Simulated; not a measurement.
Calculated with an electronic-structure code: NbN, vacancy hop by nudged elastic band

Run with:

```bash
dft run input.yaml --threads 4 --pin off --max-ram 8192MiB --backend cpu --events-out ev --progress --plain --runs-dir out
```

input.yaml:

```yaml
crystal:
  lattice:
    - [0.0, 4.41726754, 4.41726754]
    - [4.41726754, 0.0, 4.41726754]
    - [4.41726754, 4.41726754, 0.0]
  atoms:
    - { symbol: Nb, position: [0.24763171, 0.25689497, 0.24616268] }
    - { symbol: "N", position: [-0.00014404, -0.00172813, 0.00564545] }
    - { symbol: Nb, position: [0.25753708, 0.25533632, 0.74858195] }
    - { symbol: "N", position: [0.00804182, -0.00313342, 0.49570448] }
    - { symbol: "N", position: [-0.00053536, 0.50635084, -0.00861907] }
    - { symbol: Nb, position: [0.24803204, 0.75343074, 0.74852683] }
    - { symbol: "N", position: [0.00095817, 0.50527642, 0.49862408] }
    - { symbol: Nb, position: [0.74752304, 0.25248116, 0.25706939] }
    - { symbol: "N", position: [0.49820478, -0.00752663, 0.00240753] }
    - { symbol: Nb, position: [0.74666824, 0.25248048, 0.74921026] }
    - { symbol: "N", position: [0.50059907, -0.00026933, 0.49632263] }
    - { symbol: Nb, position: [0.75054614, 0.75132345, 0.24663938] }
    - { symbol: "N", position: [0.50414431, 0.49593914, 0.00014302] }
    - { symbol: Nb, position: [0.75338181, 0.74673118, 0.7478831] }
    - { symbol: "N", position: [0.50323464, 0.49358973, 0.49830745] }
kpoints:
  mp_grid: { grid: [3, 3, 3] }
magnetization:
  spin_polarized: false
scf:
  occupations: { method: gaussian, width: 0.1 }
hamiltonian:
  pseudopotentials: { kind: paw }
  xc: pbe
basis:
  ecutwfc: 420
neb:
  images: 3
  relax_end_points: true
  climbing: true
  f_tol: 0.1
  max_iterations: 40
  order_check: false
  final_atoms:
    - { symbol: Nb, position: [0.25197718, 0.74777901, 0.25332075] }
    - { symbol: "N", position: [-0.00014404, -0.00172813, 0.00564545] }
    - { symbol: Nb, position: [0.25753708, 0.25533632, 0.74858195] }
    - { symbol: "N", position: [0.00804182, -0.00313342, 0.49570448] }
    - { symbol: "N", position: [-0.00053536, 0.50635084, -0.00861907] }
    - { symbol: Nb, position: [0.24803204, 0.75343074, 0.74852683] }
    - { symbol: "N", position: [0.00095817, 0.50527642, 0.49862408] }
    - { symbol: Nb, position: [0.74752304, 0.25248116, 0.25706939] }
    - { symbol: "N", position: [0.49820478, -0.00752663, 0.00240753] }
    - { symbol: Nb, position: [0.74666824, 0.25248048, 0.74921026] }
    - { symbol: "N", position: [0.50059907, -0.00026933, 0.49632263] }
    - { symbol: Nb, position: [0.75054614, 0.75132345, 0.24663938] }
    - { symbol: "N", position: [0.50414431, 0.49593914, 0.00014302] }
    - { symbol: Nb, position: [0.75338181, 0.74673118, 0.7478831] }
    - { symbol: "N", position: [0.50323464, 0.49358973, 0.49830745] }
```

Origin of the cell: a database entry, scaled a little.

The cell is 2×2×2 cells of NbN with one Nb taken out; atom 1 (Nb) hops into the empty site, 3.10 Å away before the end points are relaxed. All atoms were shaken by about 0.02 Å first.

Output (shortened):

```
SCF iter   1: F=—  HF=-34952.642113 eV  Δρ=1.14e-2  dr2=5.92e-1
SCF iter   2: F=—  HF=-34952.867918 eV  Δρ=2.13e-2  dr2=2.15e0  defer=78  recentre
SCF iter   3: F=—  HF=-34952.569684 eV  Δρ=3.18e-3  dr2=3.66e-2  defer=66
[… 3 lines left out …]
SCF iter   7: F=—  HF=-34952.564227 eV  Δρ=1.95e-5  dr2=9.25e-7  defer=33
SCF iter   8: F=—  HF=-34952.564227 eV  Δρ=6.85e-6  dr2=1.53e-7
SCF iter   9: F=-34952.564227 eV  HF=-34952.564227 eV  Δρ=2.20e-6  dr2=1.43e-8
NEB iter   1: max|band force component| = 1.671e1 eV/Å  barrier→ = 12.3637 eV  barrier← = 12.3636 eV  Δτ_max = 0.2000 Å  (45 SCF iters)
NEB iter   2: max|band force component| = 6.036e0 eV/Å  barrier→ = 5.2059 eV  barrier← = 5.2059 eV  Δτ_max = 0.1144 Å  (25 SCF iters)
NEB iter   3: max|band force component| = 1.747e0 eV/Å  barrier→ = 3.8429 eV  barrier← = 3.8428 eV  Δτ_max = 0.0494 Å  (23 SCF iters)
NEB iter   4: max|band force component| = 2.693e-1 eV/Å  barrier→ = 3.6545 eV  barrier← = 3.6544 eV  CI = image 2  Δτ_max = 0.0291 Å  (22 SCF iters)
NEB iter   5: max|band force component| = 1.612e-1 eV/Å  barrier→ = 3.6417 eV  barrier← = 3.6417 eV  CI = image 2  Δτ_max = 0.0411 Å  (22 SCF iters)
NEB iter   6: max|band force component| = 2.157e-1 eV/Å  barrier→ = 3.6474 eV  barrier← = 3.6474 eV  CI = image 2  Δτ_max = 0.0207 Å  (24 SCF iters)
NEB iter   7: max|band force component| = 1.715e-1 eV/Å  barrier→ = 3.6361 eV  barrier← = 3.6360 eV  CI = image 2  Δτ_max = 0.0205 Å  (21 SCF iters)
NEB iter   8: max|band force component| = 5.367e-2 eV/Å  barrier→ = 3.6301 eV  barrier← = 3.6301 eV  CI = image 2  Δτ_max = 0.0204 Å  (21 SCF iters)
NEB iter   9: max|band force component| = 6.788e-2 eV/Å  barrier→ = 3.6261 eV  barrier← = 3.6260 eV  CI = image 2  Δτ_max = 0.0000 Å  (7 SCF iters)
--- NEB band (5 images, 9 band iterations, 210 SCF iterations, 156 more in tests of the images' electronic states and relaxations of end points) ---
  forward barrier  = 3.626072 eV
  backward barrier = 3.626010 eV
  lagrangian_above_aufbau_ev (what the smearing adds, to first order; not taken off the barriers): saddle image -0.018685 eV, end points -0.023357 and -0.023284 eV
  climbing image's point = of an order that was not read
  energies are F+E_penalty+E_count in eV, relative to image 0
  image     s (Å)  Δ vs image 0  max|band force component| (eV/Å)
      0    0.0000      0.000000                                 —
      1    0.9002      1.241892                          6.788e-2
  *   2    1.7928      3.626072                          3.733e-2
      3    2.6806      1.248765                          6.397e-2
      4    3.5794      0.000062                                 —
```

The converged band:

```tsv
image	path over all atoms (Å)	ΔF (eV)	Nb x	y	z (Å)
0	0.00	0.000	2.31	2.21	2.16
1	0.90	1.242	2.71	2.21	2.72
2	1.79	3.626	3.31	2.21	3.32
3	2.68	1.249	3.91	2.21	3.91
4	3.58	0.000	4.31	2.21	4.47
```

Relaxed start, forces in eV/Å:

```xyz
15
Lattice="0.000 4.417 4.417 4.417 0.000 4.417 4.417 4.417 0.000" Properties=species:S:1:pos:R:3:forces:R:3 pbc="T T T" image=0
Nb    2.307    2.208    2.160    0.003    0.000    0.005
N    -0.003    0.002    0.034    0.000    0.001    0.000
Nb    4.414    4.515    2.268    0.002    0.004   -0.003
N     2.204    2.208   -0.022   -0.003   -0.001    0.000
N     2.206    0.000    2.215    0.000    0.000   -0.001
Nb    6.622    4.418    4.424    0.000    0.000   -0.001
N     4.415    2.208    2.234   -0.002    0.000    0.003
Nb    2.206    4.416    4.424    0.000   -0.001   -0.001
N    -0.003    2.208    2.201    0.000    0.000   -0.003
Nb    4.414    6.626    4.426    0.001   -0.001    0.000
N     2.206    4.417    2.215   -0.001    0.000    0.001
Nb    4.414    4.318    6.686    0.001   -0.004   -0.004
N     2.208    2.208    4.395    0.003    0.001    0.000
Nb    6.522    6.625    6.579   -0.003    0.001    0.003
N     4.414    4.415    4.451   -0.001   -0.001    0.000
```

Highest image (2), forces in eV/Å:

```xyz
15
Lattice="0.000 4.417 4.417 4.417 0.000 4.417 4.417 4.417 0.000" Properties=species:S:1:pos:R:3:forces:R:3 pbc="T T T" image=2
Nb    3.311    2.205    3.319   -0.007   -0.029    0.038
N    -0.082    0.158   -0.074    0.003   -0.002    0.006
Nb    4.490    4.612    2.138   -0.007   -0.013    0.009
N     2.145    2.210    0.067   -0.007   -0.003    0.005
N     2.285    0.158    2.295   -0.012   -0.002   -0.010
Nb    6.544    4.227    4.504    0.005    0.007   -0.014
N     4.668    2.211    1.959    0.000    0.008   -0.007
Nb    2.129    4.611    4.501    0.010   -0.010   -0.014
N     0.058    2.210    2.154   -0.001   -0.001   -0.004
Nb    4.312    6.627    4.322    0.029    0.003    0.021
N     2.285    4.261    2.295   -0.015    0.009   -0.012
Nb    4.492    4.226    6.553    0.003    0.010    0.005
N     1.950    2.211    4.677    0.007    0.009   -0.005
Nb    6.723    6.627    6.733   -0.014    0.005   -0.028
N     4.335    4.261    4.343    0.005    0.010    0.010
```

Relaxed end, forces in eV/Å:

```xyz
15
Lattice="0.000 4.417 4.417 4.417 0.000 4.417 4.417 4.417 0.000" Properties=species:S:1:pos:R:3:forces:R:3 pbc="T T T" image=4
Nb    4.315    2.212    4.475    0.002    0.001   -0.004
N    -0.005    0.003    0.005    0.003   -0.001   -0.001
Nb    4.404    4.424    2.214    0.001   -0.002    0.000
N     2.205    2.210    0.027   -0.001    0.003    0.002
N     2.205    0.004    2.184   -0.001   -0.001   -0.001
Nb    6.622    4.313    4.360    0.000    0.004    0.006
N     4.411    2.214    2.240    0.005   -0.001    0.003
Nb    2.206    4.522    4.374   -0.004   -0.004    0.002
N    -0.002    2.214    2.240    0.002    0.000    0.002
Nb    4.512    6.629    4.475   -0.001    0.001   -0.002
N     2.205    4.416    2.184    0.002    0.000   -0.001
Nb    4.424    4.425    6.631   -0.005    0.001    0.000
N     2.205    2.210    4.411    0.001    0.000   -0.005
Nb    6.622    6.628    6.637   -0.004   -0.002    0.000
N     4.415    4.420    4.423    0.000    0.001   -0.001
```

Barrier of this path: 3.63 eV forwards, 3.63 eV backwards, after 9 band iterations.

Caveats: no moments, though an odd count or open d shells may carry them; the k mesh is coarse if the cell is a metal; a small cell with a neutral vacancy and no spin, whose shape can make like sites unlike; the cell is held at a rescaled volume, and strain moves barriers; the hop was drawn among near neighbours and need not be the easiest path; few images and a loose tolerance, and neither the top nor the ends were tested for their order.

Time: 5.6 min on 4 threads of Arm Neoverse V1, with other jobs on the host, peak memory 1.2 GiB, from the program's own first density.
